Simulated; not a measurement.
# MnO2 (P4_2/mnm): further runs

The runs below take MnO2 through relaxation of cell and atoms, single point, with PBEsol.

Everything below comes from runs of the program. Logs are shortened: lines on timing, memory, paths and dates and some standing lists are left out, and cuts for length are marked.

### Step 1. Starting point

Symmetry: P4_2/mnm, No. 136, tetragonal system. The conventional cell has a = 4.400 Å, b = 4.400 Å, c = 2.867 Å, α = 90.00°, β = 90.00°, γ = 90.00°. Mn (site symmetry mmm) is surrounded by 6 O at 1.88 to 1.90 Å. O (site symmetry m2m) has 3 Mn at 1.88 to 1.90 Å as nearest neighbours.

The cell is a database's computed one.

### Step 2. Relaxation of cell and atoms, PBEsol, collinear spin, ferromagnetic start

Contents of input.yaml:

```yaml
crystal:
  lattice:
    - [4.4004184607, 0.0, 0.0]
    - [0.0, 4.4004184607, 0.0]
    - [0.0, 0.0, 2.86707794]
  atoms:
    - { symbol: Mn, position: [0.5, 0.5, 0.5], spin: 4.0 }
    - { symbol: Mn, position: [0.0, 0.0, 0.0], spin: 4.0 }
    - { symbol: O, position: [0.80491615, 0.19508385, 0.5] }
    - { symbol: O, position: [0.69508385, 0.69508385, 0.0] }
    - { symbol: O, position: [0.19508385, 0.80491615, 0.5] }
    - { symbol: O, position: [0.30491615, 0.30491615, 0.0] }
hamiltonian:
  xc: pbesol
  pseudopotentials: { kind: paw }
magnetization:
  spin_polarized: true
kpoints:
  mp_grid: { grid: [6, 6, 9] }
scf:
  occupations: { method: fermi_dirac, width: 0.05 }
output:
  forces: true
  stress: true
  eigenvalues: true
relax:
  f_tol: 0.01
  max_steps: 40
  cell: { stress_tol: 0.05 }
```

Potentials or basis: built-in PAW.

Command:

```
$ dft run input.yaml --threads 2 --pin off --max-ram 5632MiB --backend cpu --events-out ev --progress --plain --runs-dir out
```

What it wrote:

```text
Warning: RAYON_NUM_THREADS=2 ignored (pool sized by the plan → 2); use --threads N
Engine: dft, x86_64-unknown-linux-gnu
Pseudopotentials: kind: paw
Pseudopotential: Mn, paw, valence charge 15, recommended cutoff 420 eV (normal), Mn.paw
Pseudopotential: O, paw, valence charge 6, recommended cutoff 420 eV (normal), O.paw
Functional definition: PBEsol
  exchange = pbesol_x
  correlation = pbesol_c
Crystal: 6 atoms, lattice volume = 55.517 Å³
Basis set: ecut = 420 eV, 1073 PW (Γ), exchange–correlation on 60×60×40 points (8 copies of the dense FFT grid, shifted against one another)
Bands: 38, of which v1, the nominal top of the filled ones, is band 27 counted from 1 (26 counted from 0)
Symmetry: 16 space group operations
Space group: P42/mnm (ITA 136), of the structure as read, at distance tolerance 3.8e-5 Å
Magnetic group: BNS 136.495 (UNI 1155), of the structure as read, at distance tolerance 3.8e-5 Å
k-points: 50 of 324
Non-local potential: Mn, projectors of the file, l = 0: 3, l = 1: 2, l = 2: 3, l = 3: 1
Non-local potential: O, projectors of the file, l = 0: 2, l = 1: 2, l = 2: 1
PAW form: soft (Blöchl's): semilocal exchange-correlation on the pseudo side does not see the compensation charge
PAW frozen core: Mn, regenerated for the run's functional, and the local potential with it (the file was generated under x = pbe(κ = 0.804, μ = 0.2195149727645171), c = pbe(β = 0.06672455060314922))
PAW frozen core: O, regenerated for the run's functional, and the local potential with it (the file was generated under x = pbe(κ = 0.804, μ = 0.2195149727645171), c = pbe(β = 0.06672455060314922))
PAW one-centre angular grid: Mn, 590 points (default); XC on 64 Gauss nodes
PAW one-centre angular grid: O, 110 points (default); XC on 64 Gauss nodes
Initial density: superposition of atomic densities (chi_scale 0.1, normalization cell, long waves kept (reshape's long-wave potential 0.00 eV rms))
Starting moments: Σ|m| = 8 μB on 2 of 6 sites
Initial wavefunctions: pseudopotential atomic-orbital guess
Functional: x = pbesol(κ = 0.804, μ = 0.12345679012345678), c = pbesol(β = 0.046)
SCF iter   1: F=—  HF=-9979.305395 eV  |F-HF|=—  |Δ(HF+E_count)|=         —  Δρ=5.58e-2 (↑5.03e-2 ↓5.58e-2)  dr2=2.20e0  dr2_m=7.15e-1  M=6.005 μB ∫|m|=6.909 μB  β_m=0.30  ethr=3.10e-3  ⟨swp⟩=5.6  Hψ=13296  notcnv=0
Mixer restart at iter 1: flushing history
preconditioner: auto → Kerker (q_TF=auto, 2.716 Å⁻¹)  [metal: Δε(μ)=0.020 eV  Ē_g=12.974 eV  σ=0.050 eV  W_gap=0.10  n_scr=18 (ndim 8)  ℏωp=30.7 eV  f_vac=0.000  D(μ)=3.07/eV (n_scr^D=30)]
spin=Collinear: Kerker preconditioning applied to the charge; magnetization (m = ρ↑ − ρ↓) channel mixes plain (no charge-response kernel on spin).
SCF iter   2: F=—  HF=-9979.895143 eV  |F-HF|=—  |Δ(HF+E_count)|=   5.90e-1  Δρ=4.19e-2 (↑3.78e-2 ↓4.19e-2)  dr2=9.17e-1  dr2_m=5.09e-1  M=6.000 μB ∫|m|=6.734 μB  β_m=0.64  ethr=3.10e-3  ⟨swp⟩=2.0  Hψ=5383  notcnv=0  defer=314
SCF iter   3: F=—  HF=-9980.797727 eV  |F-HF|=—  |Δ(HF+E_count)|=   9.03e-1  Δρ=2.52e-2 (↑7.24e-3 ↓2.52e-2)  dr2=4.39e-1  dr2_m=8.93e-2  M=6.000 μB ∫|m|=6.381 μB  β_m=0.69  ethr=1.70e-3  ⟨swp⟩=2.7  Hψ=6506  notcnv=0  defer=314
SCF iter   4: F=—  HF=-9980.876572 eV  |F-HF|=—  |Δ(HF+E_count)|=   7.88e-2  Δρ=1.46e-2 (↑1.46e-2 ↓4.96e-3)  dr2=5.66e-2  dr2_m=3.75e-2  M=5.982 μB ∫|m|=6.183 μB  β_m=0.84  ethr=8.13e-4  ⟨swp⟩=3.4  Hψ=7386  notcnv=0  defer=328
SCF iter   5: F=—  HF=-9980.905574 eV  |F-HF|=—  |Δ(HF+E_count)|=         —  Δρ=5.32e-3 (↑5.32e-3 ↓1.87e-3)  dr2=1.06e-2  dr2_m=4.36e-3  M=5.971 μB ∫|m|=6.114 μB  β_m=0.84  ethr=1.05e-4  ⟨swp⟩=2.7  Hψ=6415  notcnv=0  defer=328
Mixer restart at iter 5: flushing history
SCF iter   6: F=—  HF=-9980.907278 eV  |F-HF|=—  |Δ(HF+E_count)|=         —  Δρ=2.18e-3 (↑1.49e-3 ↓2.18e-3)  dr2=4.97e-3  dr2_m=2.89e-4  M=5.974 μB ∫|m|=6.109 μB  β_m=0.84  ethr=1.97e-5  ⟨swp⟩=2.0  Hψ=7297  notcnv=0  defer=328
Mixer restart at iter 6: flushing history
SCF iter   7: F=—  HF=-9980.907323 eV  |F-HF|=—  |Δ(HF+E_count)|=   4.52e-5  Δρ=2.02e-3 (↑2.02e-3 ↓6.98e-4)  dr2=2.50e-3  dr2_m=2.53e-4  M=5.972 μB ∫|m|=6.102 μB  β_m=0.69  ethr=9.20e-6  ⟨swp⟩=2.0  Hψ=7088  notcnv=0  defer=328
SCF iter   8: F=—  HF=-9980.906665 eV  |F-HF|=—  |Δ(HF+E_count)|=   6.58e-4  Δρ=4.21e-4 (↑4.21e-4 ↓3.62e-4)  dr2=2.88e-4  dr2_m=3.71e-5  M=5.972 μB ∫|m|=6.103 μB  β_m=0.85  ethr=4.63e-6  ⟨swp⟩=2.1  Hψ=7119  notcnv=0  defer=328
SCF iter   9: F=—  HF=-9980.906724 eV  |F-HF|=—  |Δ(HF+E_count)|=   5.84e-5  Δρ=1.23e-4 (↑1.01e-4 ↓1.23e-4)  dr2=3.75e-5  dr2_m=7.49e-7  M=5.972 μB ∫|m|=6.102 μB  β_m=0.92  ethr=5.34e-7  ⟨swp⟩=2.4  Hψ=5665  notcnv=0  defer=328
SCF iter  10: F=—  HF=-9980.906771 eV  |F-HF|=—  |Δ(HF+E_count)|=   4.78e-5  Δρ=7.26e-5 (↑6.49e-5 ↓7.26e-5)  dr2=7.67e-6  dr2_m=1.36e-7  M=5.973 μB ∫|m|=6.102 μB  β_m=0.96  ethr=6.95e-8  ⟨swp⟩=2.0  Hψ=5280  notcnv=0  defer=328
[... 78 lines left out ...]
SCF iter   3: F=—  HF=-9980.915480 eV  |F-HF|=—  |Δ(HF+E_count)|=   4.67e-9  Δρ=1.09e-6 (↑9.29e-7 ↓1.09e-6)  dr2=2.85e-10  dr2_m=1.79e-10  M=5.952 μB ∫|m|=6.063 μB  β_m=0.62  ethr=5.76e-12  ⟨swp⟩=2.5  Hψ=6247  notcnv=0
SCF iter   4: F=—  HF=-9980.915480 eV  |F-HF|=—  |Δ(HF+E_count)|=   2.79e-9  Δρ=8.11e-7 (↑1.98e-7 ↓8.11e-7)  dr2=3.39e-10  dr2_m=9.80e-11  M=5.952 μB ∫|m|=6.063 μB  β_m=0.81  ethr=1.00e-12  ⟨swp⟩=2.1  Hψ=5256  notcnv=0
SCF iter   5: F=—  HF=-9980.915480 eV  |F-HF|=—  |Δ(HF+E_count)|=   1.38e-9  Δρ=5.73e-7 (↑5.73e-7 ↓3.20e-7)  dr2=1.47e-10  dr2_m=4.76e-11  M=5.952 μB ∫|m|=6.063 μB  β_m=0.68  ethr=1.00e-12  ⟨swp⟩=2.0  Hψ=6554  notcnv=0
SCF iter   6: F=—  HF=-9980.915480 eV  |F-HF|=—  |Δ(HF+E_count)|=  3.09e-11  Δρ=1.11e-7 (↑1.11e-7 ↓7.72e-8)  dr2=5.11e-12  dr2_m=2.54e-12  M=5.952 μB ∫|m|=6.063 μB  β_m=0.75  ethr=1.00e-12  ⟨swp⟩=2.2  Hψ=5455  notcnv=0
SCF iter   7: F=-9980.915480 eV  HF=-9980.915480 eV  |F-HF|=2.55e-11  |Δ(HF+E_count)|=  5.46e-12  Δρ=1.45e-7 (↑9.24e-8 ↓1.45e-7)  dr2=2.87e-11  dr2_m=5.42e-13  M=5.952 μB ∫|m|=6.063 μB  ethr=1.00e-12  ⟨swp⟩=2.0  Hψ=10017  notcnv=0
SCF 7 converged in 7 iterations: F = -9980.915480 eV  dr2 = 2.87e-11
relax step   7: F+E_penalty+E_count = -9980.91547957 eV  Δ(F+E_penalty+E_count) = +9.458e-5 eV  max|allowed force component| = 9.447e-4 eV/Å  Δτ_max = 0.0000 Å  P = -0.013 GPa  Ω = 54.891 Å³  stress off target by 1.66e-2 GPa  SCF on the basis re-selected at this cell (its energy is not comparable with the rows above)  (7 SCF iters)
basis re-selected at this cell: Δ(F+E_penalty+E_count) = +9.458e-5 eV, ΔP = +0.000 GPa vs the last step (what re-selecting the basis moved, of the pressure what is left beyond the Pulay correction that the steps carried, after the strain that the cell walked since its last selection, with what the two solves' SCF thresholds leave and, on support functions, any second-order correction that the steps lacked; it is no measure of the basis error at this ecutwfc). This SCF's stress stands 1.66e-2 GPa from its target on what of the cell is left free (relax.cell.stress_tol is 5.00e-2 GPa) and its largest allowed force component is 9.45e-4 eV/Å (relax.f_tol is 1.00e-2 eV/Å): within both
WARN: an SCF from antiferromagnetic starting moments (-4.00, 4.00, 0.00, 0.00, 0.00, 0.00 Bohr magnetons, atom by atom) was not made, by what the run has read of turns of its moments that order reads lower: the deck asks for what bars it, or types moments that do (magnetization.spin_polarized, in the input reference, names some of the keys), or the run goes by scf.lower_state_search: light, the default, which as a rule tries one only behind a close that has lost an order of both signs, or on which an open d or half-filled 4f shell of a PAW file has lost a moment that was set nearer to Hund's than to what is left; or, under a Hubbard U, one that names an f shell that the input leaves bare beside given moments, or a larger moment for a shell of low spin that is given one. standard, with a start from the atoms, tries one behind each close (in a relaxation, ahead of its steps or at their end). To set out from that order, type those moments (crystal.atoms[].spin; where shells were raised to Hund's moment, beside crystal.symmetry.detect: false) under scf.lower_state_search: light. The bands of the close that named these starting moments, or of the one ahead of a search that led to it (under cold or Methfessel-Paxton smearing those of the Gaussian ahead of it) read a cost of -537.18 meV for the turn to them, carried on from a small turn (-537.18 by the pairs of d shells alone)
SCF converged after 7 iterations
Magnetization: 5.9515 μB (29.9758 up, 24.0242 down)
Absolute magnetization: 6.0781 μB (∫|ρ↑−ρ↓|, with the PAW one-centre terms)
Spin contamination: 0.0537 ħ² per cell (⟨S²⟩ above its minimum at these occupations)
Per-site moments (μB) at R_I (Å): [(2.333699117373426, 0.7707015786078368), (2.3336991173734223, 0.770701578607837), (0.10860188506919602, 0.770701578607837), (0.10860188506919576, 0.7707015786078368), (0.10860188506919587, 0.770701578607837), (0.10860188506919563, 0.7707015786078372)]
Free energy (F): -9980.915480 eV
Harris-Foulkes:  -9980.915480 eV  (|F-HF|=2.55e-11)
Internal energy: -9980.907920 eV  (E = F + TS)
E sigma→0 (E₀):  -9980.911700 eV
Entropy (-TS):   -0.007560 eV (-1.260 meV/atom)
Fermi energy:    11.140035 eV
--- Per-component energies (eV) ---
  E_band       = -576.015419
  E_kinetic    = 1299.100410
  E_local      = -5437.985477  (includes V_loc(G=0)·N_el)
  E_nonlocal   = 669.324687
  E_hartree    = 2136.077640
  E_xc         = -516.097423
  E_vxc        = -662.882668  (∫ρ·V_xc dr)
  E_paw        = -3138.280185  (= ΣΔE_a)
  E_vpaw       = -715.737210  (= ΣTr[D̂ρ^β])
  E_aug_tail   = 0.009877  (compensation charges beyond the density's cutoff)
  E_ewald      = -4993.537901
  E_core_change = 0.480452  (= ΣΔE_core)
  E_smearing   = -0.007560  (= −TS)
  E_closure    = 0.000000  (closes the sum)
  Σ components = -9980.915480   (vs F -9980.915480, Δ=0.00e0)
--- Forces (eV/Å), atoms counted from 1 ---
  atom   1  Mn     0.00000000     0.00000000     0.00000000
  atom   2  Mn     0.00000000    -0.00000000     0.00000000
  atom   3  O      0.00094475    -0.00094475     0.00000000
  atom   4  O     -0.00094475    -0.00094475     0.00000000
  atom   5  O     -0.00094475     0.00094475     0.00000000
  atom   6  O      0.00094475     0.00094475     0.00000000
  max |Σ_I F_I| component: 2.60e-18 eV/Å
--- Stress (GPa, compression-positive) ---
       -0.016639       0.000000       0.000000
        0.000000      -0.016639       0.000000
        0.000000       0.000000      -0.005761
  P = ⅓ Tr σ = -0.0130 GPa (-0.130 kbar)
--- Band table (eV; the first three rows and the last of 100) ---
  k-point 0 ↑: bands = ["-70.5947", "-70.5916", "-39.4693", "-39.4605", "-39.3983", "-39.3983", "-39.3304", "-39.3304", "-9.1328", "-7.2177", "-6.7892", "-6.7892", "2.7525", "3.4355", "4.0817", "5.0058", "5.0058", "6.7484", "6.7484", "7.4336", "8.2596", "8.4060", "8.5699", "8.5699", "8.6832", "9.2732", "9.7161", "9.7161", "10.3499", "10.9198", "11.0275", "13.8614", "13.8614", "14.5992", "18.5804", "21.8985", "21.8985", "24.5297"]
  k-point 1 ↑: bands = ["-70.5933", "-70.5905", "-39.4839", "-39.4757", "-39.3957", "-39.3957", "-39.3296", "-39.3296", "-9.0038", "-7.1732", "-6.8135", "-6.8135", "2.9287", "3.5599", "4.2289", "4.8853", "4.8853", "6.8627", "6.9875", "6.9875", "7.8161", "8.2263", "8.2263", "8.4384", "8.7960", "9.3612", "10.0030", "10.0030", "10.1749", "10.9663", "11.1781", "13.5991", "13.5991", "14.4066", "18.9986", "22.4195", "22.4195", "24.7340"]
  k-point 2 ↑: bands = ["-70.5900", "-70.5876", "-39.5209", "-39.5143", "-39.3889", "-39.3889", "-39.3276", "-39.3276", "-8.6448", "-7.0831", "-6.8759", "-6.8759", "3.4125", "3.8856", "4.6610", "4.7540", "4.7540", "5.8602", "6.8741", "7.3216", "7.3216", "7.6852", "7.6852", "8.4445", "8.8474", "9.4492", "9.7720", "10.4355", "10.4355", "10.7872", "11.6415", "13.1410", "13.1410", "13.8528", "20.0617", "23.6356", "23.6356", "25.0285"]
  k-point 49 ↓: bands = ["-67.5818", "-67.5818", "-36.6858", "-36.6858", "-36.4580", "-36.4580", "-36.3807", "-36.3807", "-6.9899", "-6.9899", "-6.8811", "-6.8811", "4.3777", "4.3777", "4.7484", "4.7484", "6.0662", "6.0662", "6.8814", "6.8814", "9.0324", "9.0324", "9.4474", "9.4474", "12.1551", "12.1551", "12.1855", "12.1855", "12.5640", "12.5640", "14.3789", "14.3789", "14.5147", "14.5147", "22.7328", "22.7328", "24.6697", "24.6697"]
--- Relaxed structure (5 steps of the walk, 5 accepted, 2 SCFs on fresh bases) ---
  F+E_penalty+E_count = -9980.91547957 eV   max|allowed force component| = 9.447e-4 eV/Å   (the final SCF, on the basis selected at the relaxed cell)
  cell:  # Å, volume = 54.8914 Å³
    - [4.395946552372073, 3.4711922800529976e-35, 0.0]
    - [3.4711922800529976e-35, 4.395946552372073, 0.0]
    - [0.0, 0.0, 2.840533244160762]
  atoms:
    - { symbol: Mn, position: [0.5, 0.5, 0.5] }
    - { symbol: Mn, position: [-1.0009437432052118e-20, 7.442915013577163e-21, 0.0] }
    - { symbol: O, position: [0.8047332692327536, 0.19526673076724646, 0.5] }
    - { symbol: O, position: [0.6952667307672464, 0.6952667307672464, 0.0] }
    - { symbol: O, position: [0.19526673076724646, 0.8047332692327536, 0.5] }
    - { symbol: O, position: [0.30473326923275346, 0.30473326923275346, 0.0] }
```

Run time: 77 s. Hardware: 2 threads of AMD EPYC (Zen 3), shared host; peak memory 0.49 GiB.

What came out:

```yaml
Free_energy: -9980.9155 eV
Relaxed_volume: 9.15 Å³/atom
Relaxed_cell: a = 4.396 Å, b = 4.396 Å, c = 2.841 Å, α = 90.00°, β = 90.00°, γ = 90.00°
Space_group_after_relaxing_to_0.05_Å: P4_2/mnm (No. 136)
Energy_gained_by_relaxing: 1.5 meV/atom
Ionic_steps: 7
Pressure_after_relaxing: 0.0 GPa
Band_gap_on_the_k_mesh: none (metal or under the smearing width)
Net_moment: 5.95 μB per cell
Absolute_moment: 6.08 μB per cell
Site_moments: Mn +2.33; O +0.11 μB
```

The path:
| step | energy change (eV) | largest force (eV/Å) | volume (Å³) |
| --- | --- | --- | --- |
| 1 | 0.0000 | 0.0678 | 55.52 |
| 2 | -0.0081 | 0.0558 | 55.18 |
| 3 | -0.0118 | 0.0113 | 54.89 |
| 4 | -0.0117 | 0.0034 | 54.90 |
| 5 | -0.0087 | 0.0035 | 54.90 |
| 6 | -0.0088 | 0.0013 | 54.89 |
| 7 | -0.0087 | 0.0013 | 54.89 |

Final structure:
```yaml
crystal:
  lattice:
    - [4.39595, 0.00000, 0.00000]
    - [0.00000, 4.39595, 0.00000]
    - [0.00000, 0.00000, 2.84053]
  atoms:
    - { symbol: Mn, position: [0.50000, 0.50000, 0.50000] }
    - { symbol: Mn, position: [0.00000, 0.00000, 0.00000] }
    - { symbol: O, position: [0.80473, 0.19527, 0.50000] }
    - { symbol: O, position: [0.69527, 0.69527, 0.00000] }
    - { symbol: O, position: [0.19527, 0.80473, 0.50000] }
    - { symbol: O, position: [0.30473, 0.30473, 0.00000] }
```

Caveat: the magnetic or orbital state may not be the lowest; the plane-wave basis is chosen anew once the cell has moved, so the energies of steps on either side of that aren't comparable; the pressure holds a Pulay correction of +1.0 GPa for the finite cutoff; semilocal functionals often make such compounds metallic where correlation or magnetic order opens a gap, which also shifts bond lengths; only a ferromagnetic start was run, and an antiferromagnetic order may lie lower in energy; the PAW data sets come from PBE, with cores solved anew for the run's functional, which leaves a small shift of forces and pressure. With open d or f shells a metallic result of PBEsol can be an artefact of self-interaction; +U or a hybrid may open a gap.

### Step 3. Single point, PBEsol

input.yaml, as its differences from that of step 2:

```diff
@@ -6,4 +6,4 @@
   atoms:
-    - { symbol: Mn, position: [0.5, 0.5, 0.5], spin: 4.0 }
-    - { symbol: Mn, position: [0.0, 0.0, 0.0], spin: 4.0 }
+    - { symbol: Mn, position: [0.5, 0.5, 0.5] }
+    - { symbol: Mn, position: [0.0, 0.0, 0.0] }
     - { symbol: O, position: [0.80491615, 0.19508385, 0.5] }
@@ -15,4 +15,2 @@
   pseudopotentials: { kind: paw }
-magnetization:
-  spin_polarized: true
 kpoints:
@@ -25,5 +23 @@
   eigenvalues: true
-relax:
-  f_tol: 0.01
-  max_steps: 40
-  cell: { stress_tol: 0.05 }
```

Potentials or basis: built-in PAW.

Command:

```
$ dft run input.yaml --threads 2 --pin off --max-ram 5632MiB --backend cpu --events-out ev --progress --plain --runs-dir out
```

What it wrote:

```text
Warning: RAYON_NUM_THREADS=2 ignored (pool sized by the plan → 2); use --threads N
[... 7 set-up lines as earlier in the session ...]
[... 57 lines left out ...]
  max |Σ_I F_I| component: 0.00e0 eV/Å
--- Stress (GPa, compression-positive) ---
      -12.789188       0.000000       0.000000
        0.000000     -12.789188       0.000000
        0.000000       0.000000     -20.432025
  P = ⅓ Tr σ = -15.3368 GPa (-153.368 kbar)
--- Band table (eV; the first three rows and the last of 50) ---
  k-point 0: bands = ["-68.9693", "-68.9661", "-37.9245", "-37.9245", "-37.7957", "-37.7957", "-37.7178", "-37.7080", "-9.3169", "-7.4372", "-7.0628", "-7.0628", "2.9250", "3.8194", "4.2511", "5.3436", "5.3436", "6.5569", "6.5569", "7.1270", "8.9270", "9.3769", "9.3769", "9.5675", "9.7986", "10.1424", "10.1424", "10.1845", "10.3076", "11.8328", "12.1506", "14.3963", "14.3963"]
  k-point 1: bands = ["-68.9681", "-68.9650", "-37.9231", "-37.9231", "-37.7935", "-37.7935", "-37.7325", "-37.7233", "-9.1941", "-7.3998", "-7.0830", "-7.0830", "3.0866", "3.9247", "4.3991", "5.1805", "5.1805", "6.6837", "6.8318", "6.8318", "8.2239", "8.8615", "8.8615", "9.6139", "10.1185", "10.2047", "10.2715", "10.5745", "10.5745", "12.0407", "12.0803", "14.1738", "14.1738"]
  k-point 2: bands = ["-68.9649", "-68.9624", "-37.9198", "-37.9198", "-37.7879", "-37.7879", "-37.7694", "-37.7620", "-8.8526", "-7.3278", "-7.1351", "-7.1351", "3.5306", "4.1922", "4.8348", "5.0101", "5.0101", "5.8019", "7.0900", "7.2952", "7.2952", "8.0428", "8.0428", "9.3559", "9.9819", "10.3774", "10.6299", "11.1381", "11.1381", "11.8746", "12.4547", "13.7807", "13.7807"]
  k-point 49: bands = ["-68.9581", "-68.9581", "-37.9140", "-37.9140", "-37.8361", "-37.8361", "-37.7776", "-37.7776", "-7.5119", "-7.5119", "-7.3763", "-7.3763", "3.9965", "3.9965", "4.2163", "4.2163", "5.5751", "5.5751", "6.4705", "6.4705", "8.0647", "8.0647", "8.7936", "8.7936", "10.6964", "10.6964", "10.7393", "10.7393", "11.1607", "11.1607", "13.5586", "13.5586", "13.5819"]
```

Run time: 3.3 s. Hardware: 2 threads of AMD EPYC (Zen 3), shared host; peak memory 0.4 GiB.

Results:

```yaml
Free_energy: -9979.8301 eV
Pressure: -15.3 GPa
Largest_force: 0.170 eV/Å
Band_gap_on_the_k_mesh: none (metal or under the smearing width)
```

Forces in eV/Å, atoms in the order of the input:
```
Mn   0.000  0.000  0.000
Mn   0.000  0.000  0.000
O   -0.120  0.120  0.000
O    0.120  0.120  0.000
O    0.120 -0.120  0.000
O   -0.120 -0.120  0.000
```

Stress tensor (GPa, compression positive):
```
-12.79   0.00   0.00
  0.00 -12.79   0.00
  0.00   0.00 -20.43
```

Caveat: the pressure holds a Pulay correction of +1.0 GPa for the finite cutoff; the run has no spin polarisation; semilocal functionals often make such compounds metallic where correlation or magnetic order opens a gap, which also shifts bond lengths; the PAW data sets come from PBE, with cores solved anew for the run's functional, which leaves a small shift of forces and pressure. With open d or f shells a metallic result of PBEsol can be an artefact of self-interaction; +U or a hybrid may open a gap.

(Continued in part 2 of 2.)
